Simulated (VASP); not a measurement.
Runs of VASP 6.6.1 on MgSc. It takes space group Pm-3m (No. 221, cubic). Conventional cell: a = 3.476 Å, b = 3.476 Å, c = 3.476 Å, α = 90.00°, β = 90.00°, γ = 90.00°. Around Mg (site symmetry m-3m) lie 8 Sc at 3.01 Å. Sc (site symmetry m-3m) has 8 Mg at 3.01 Å as nearest neighbours. The cell comes from a database or a generator and needn't be the stable form of this composition.

```csv
task,level,cell,cutoff (eV),gap on the mesh (eV),pressure (GPa),relaxed volume (Å³/atom)
single point,BLYP+D3(BJ),"Pm-3m, 21.0 Å³/atom",520,none,0.0,-
relaxation of cell and atoms,PBEsol,relaxed,600,none,0.0,(a)
relaxation of cell and atoms,BLYP+D3(BJ),relaxed,600,none,-0.2,21.08
single point,PBEsol,"Pm-3m, 22.62 Å³/atom",520,none,0.0,-
```

Alike in all rows: potentials or basis VASP PAW PBE potentials, release 64 (Mg, Sc_sv); no spin polarisation; k mesh 7 × 7 × 7; smearing fermi-dirac 0.1 eV.

Question: Estimate the missing entries.

Answer: (a) 22.64.

Caveats: the PAW data sets were made with another functional, which shifts forces and pressure a little; pairwise dispersion overbinds metals, which lowers pressure and volume (some runs).

A gap of «none» marks a metal or a gap under the smearing width.

Wall time of the runs with 2 atoms in the input: PBEsol single point, 7.3 s; BLYP+D3(BJ) single point, 12 s; PBEsol cell relaxation, 21 s; BLYP+D3(BJ) cell relaxation, 22 s. They ran on one MPI rank of Intel Xeon 6975P-C (Granite Rapids). Launch command: `mpirun -np 1 vasp_std > vasp.out`. This isn't a like-for-like benchmark. The hosts were shared with other jobs.
